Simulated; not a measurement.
Calculated ¹⁷O NMR of the central transition for Cs2CO3

Cell: a COD entry whose atoms were relaxed with PBE, the cell held.

```cif
data_Cs2CO3
_symmetry_space_group_name_H-M 'P2_1/c'
_symmetry_Int_Tables_number 14
_cell_length_a 6.1200
_cell_length_b 10.2700
_cell_length_c 8.1400
_cell_angle_alpha 90.000
_cell_angle_beta 95.850
_cell_angle_gamma 90.000
loop_
_atom_site_label
_atom_site_type_symbol
_atom_site_symmetry_multiplicity
_atom_site_Wyckoff_symbol
_atom_site_fract_x
_atom_site_fract_y
_atom_site_fract_z
Cs1 Cs 4 e 0.2454 0.4138 0.6733
Cs5 Cs 4 e 0.2566 0.7929 0.5202
C C 4 e 0.2410 0.4238 0.2612
O13 O 4 e 0.0712 0.3514 0.2825
O17 O 4 e 0.2553 0.5400 0.3265
O21 O 4 e 0.3955 0.3811 0.1771
```

One atom of each set is listed.

The numbers come from a DFT calculation (PBE, plane waves and PAW, scalar-relativistic, 420 eV cutoff, Γ-centred 4×3×3 k-points, Fermi–Dirac smearing 0.02 eV).

¹⁷O has I = 5/2 and Q = -25.58 mb (Pyykkö 2018); at 21.1 T its Larmor frequency is ν₀ = 121.8 MHz. Only the quadrupole interaction is simulated: positions count from each site's isotropic chemical shift, and J coupling is left out, as are shift anisotropy and dipolar coupling, which fast spinning averages.

Problem. Give C_Q, η, the quadrupolar product P_Q = |C_Q|(1 + η²/3)^½, the second-order isotropic shift and the breadth of the pattern (fast magic-angle spinning) for each O site.

Solution. 

```tsv
site	first shell	C_Q (MHz)	η	P_Q (MHz)	δ_QIS (ppm)	breadth (kHz)
O13	1 C at 1.30 Å; also 5 Cs at 3.07–3.31 Å	7.45	0.93	8.45	-28.9	7.81
O17	1 C at 1.31 Å; also 5 Cs at 3.03–3.11 Å	7.41	0.96	8.48	-29.0	7.80
O21	1 C at 1.30 Å; also 3 Cs at 2.94–3.19 Å	7.52	0.87	8.41	-28.6	7.81
```

δ_QIS = −(ν_Q²/30ν₀²)[I(I+1) − 3/4](1 + η²/3) × 10⁶ ppm with ν_Q = 3|C_Q|/[2I(2I−1)]; it falls as 1/B₀² in ppm, and the breadth as 1/B₀ in kHz.

The run behind this (24 atoms in its input) took 13 min (wall time) on one thread of Arm Neoverse V2. The command was `dft run input.yaml --threads 1 --pin off --max-ram 3072MiB --backend cpu --events-out ev --progress --plain --runs-dir out`. The host was shared, so the time is rough. The program was a development build.
